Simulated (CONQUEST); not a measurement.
Crystal: CdO (Monteponite).

```xyz
4
Lattice="3.3227 0.0000 0.0000 0.0000 3.3227 0.0000 0.0000 0.0000 4.6990" Properties=species:S:1:pos:R:3 pbc="T T T"
Cd    0.0000    0.0000    0.0000
Cd    1.6613    1.6613    2.3495
O     0.0000    0.0000    2.3495
O     1.6613    1.6613    0.0000
```

Base run:

```yaml
Program: CONQUEST 1.3
Functional: PBE
Potentials_or_basis: PseudoDojo NC PBE, SZP, grid cutoff 150 Ha
k_mesh: 8 × 8 × 6
Occupations: fermi-dirac, width 0.05 eV
Spin: no spin polarisation
```

Its results: band gap on the k mesh none (metal or under the smearing width); pressure 13.7 GPa.

Question: After a change of settings the same cell gave: band gap on the k mesh none (metal or under the smearing width); pressure 8.2 GPa. Which change was it?
A. potentials or basis from PseudoDojo NC PBE, SZP, grid cutoff 150 Ha to PseudoDojo NC PBE, DZP, grid cutoff 150 Ha
B. k mesh from 8 × 8 × 6 to 7 × 7 × 5
C. k mesh from 8 × 8 × 6 to 6 × 6 × 4
D. k mesh from 8 × 8 × 6 to 5 × 5 × 3

Answer: A.

Caveats: the basis of atomic orbitals isn't converged, which shifts pressures, moduli and gaps; the run breaks the cell's symmetry a little; the atomic basis is small (some runs).

Cost: 7 timed runs behind this (PBE single point) needed 19 to 92 s of wall time each (median 39 s), on one thread of AMD EPYC 7B13 (Zen 3) or Intel Xeon Platinum 8559C (Emerald Rapids). Launch command: `Conquest`. The hosts were shared with other jobs, which can slow a run.
